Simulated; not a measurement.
# Does relaxation matter for the field gradients of SiS2 with Ga replacing Si?

Start: a supercell of SiS2 (space group I-42d) built from an entry of the Crystallography Open Database (COD), with all atoms left at the host's positions.

Space group P-4 (No. 81); a = 7.6650, c = 8.7180 Å.

```csv
site,Wyckoff,site symmetry,x,y,z
Ga,1a,-4..,0.0000,0.0000,0.0000
Si2,2g,2..,0.5000,0.0000,0.5000
Si4,1c,-4..,0.5000,0.5000,0.0000
Si5,4h,1,0.2500,0.2500,0.2500
S9,4h,1,0.2386,0.0114,0.1250
S10,4h,1,0.7386,0.0114,0.6250
S11,4h,1,0.2386,0.5114,0.6250
S12,4h,1,0.7386,0.5114,0.1250
```

One atom of each set is listed; the run and its k-mesh use a cell of 24 atoms with edges of 8.72, 7.67, 11.61 Å.

All values are calculated (DFT, PBE, plane waves and PAW, scalar-relativistic, 420 eV cutoff, Γ-centred 3×3×3 k-points, Fermi–Dirac smearing 0.01 eV, cell charge -1), not measured.

The largest force at the start is 2.4 eV/Å. Relaxing the ions at fixed cell moves them by 0.146 Å at most (atom 9, S) and 0.078 Å rms. End positions:

Ga (0.0000, 0.0000, 0.0000)
Si2 (0.5000, 0.0000, 0.5042)
Si4 (0.5000, 0.5000, 0.0000)
Si5 (0.2561, 0.2452, 0.2511)
S9 (0.2557, 0.0091, 0.1322)
S10 (0.7406, 0.0116, 0.6282)
S11 (0.2434, 0.5090, 0.6151)
S12 (0.7377, 0.5115, 0.1279)

```csv
site,moved (Å),first shell before,first shell after,V_zz before (10²¹ V/m²),η before
Ga,0.000,4 S at 2.13 Å,4 S at 2.27 Å,1.90,0.00
Si2,0.037,4 S at 2.13 Å,4 S at 2.14 Å,0.68,0.16
Si4,0.000,4 S at 2.13 Å,4 S at 2.14 Å,0.66,0.00
Si5,0.060,4 S at 2.13 Å,4 S at 2.09–2.15 Å,-1.09,0.68
S9,0.146,"1 Ga at 2.13 Å, 1 Si at 2.13 Å, angle 109°","1 Si at 2.09 Å, 1 Ga at 2.27 Å, angle 106°",12.67,0.85
S10,0.032,"2 Si at 2.13 Å, angle 109°","2 Si at 2.14–2.15 Å, angle 109°",-13.52,0.80
S11,0.096,"2 Si at 2.13 Å, angle 109°","2 Si at 2.14–2.15 Å, angle 107°",-13.63,0.86
S12,0.026,"2 Si at 2.13 Å, angle 109°","2 Si at 2.14–2.15 Å, angle 108°",-13.57,0.84
```

Q: What are V_zz and η after the relaxation?

A: 

| site | V_zz after | η after | change of V_zz |
| --- | --- | --- | --- |
| Ga | 1.94 | 0.00 | +0.04 |
| Si2 | 0.92 | 0.18 | +0.24 |
| Si4 | 0.52 | 0.00 | -0.14 |
| Si5 | -1.80 | 0.44 | -0.71 |
| S9 | -12.65 | 0.76 | – |
| S10 | -13.69 | 0.80 | -0.17 |
| S11 | -13.89 | 0.79 | -0.26 |
| S12 | -13.78 | 0.79 | -0.21 |

The largest change of V_zz along a kept axis is on Si5, from -1.09 to -1.80. The whole tensor moves most on S9, by 3.03 along its most changed direction. In per cent, |V_zz| changes by +2 on Ga, -22 to +65 on Si, +1 to +2 on S (all sites that start above 0.5, bar those whose gradient vanishes or changes sign or whose main axis turns by over 40°). Where |V_zz| stays above 0.1 and the axes keep their order, η moves most on Si5, from 0.68 to 0.44. On Si2 V_xx and V_yy change places (or their axes turn by over 50°), so the two values of η hide a larger change. On S9 the largest principal value lies along another axis in the second run, so the two V_zz can't be compared directly. The host's own positions weren't relaxed first, so part of the change far from the defect can be the host's relaxation.

The defect repeats with the cell of 24 atoms, so it feels its images: sites between two images don't show the values beside a lone defect, and zeros or small values of η there can come from the images' arrangement. S and Si carry a gradient in the pure host already, so the values there aren't the defect's effect alone. A uniform background compensates the cell's charge.
Before: The neighbours have not yet relaxed around the defect (largest force 2.4 eV/Å), so a real crystal will differ.
After: The relaxation keeps the site symmetry -4 of the start, so the impurity can't leave its site; a start off the site could end lower.

Timing: of two timed runs behind this (inputs of 24 atoms), the shorter took 57 s of wall time and the longer 2.2 min, on one thread of Arm Neoverse V1. Launch command: `dft run input.yaml --threads 1 --pin off --max-ram 2560MiB --backend cpu --events-out ev --progress --plain --runs-dir out`. The machines were shared with other jobs. The program was a development build.
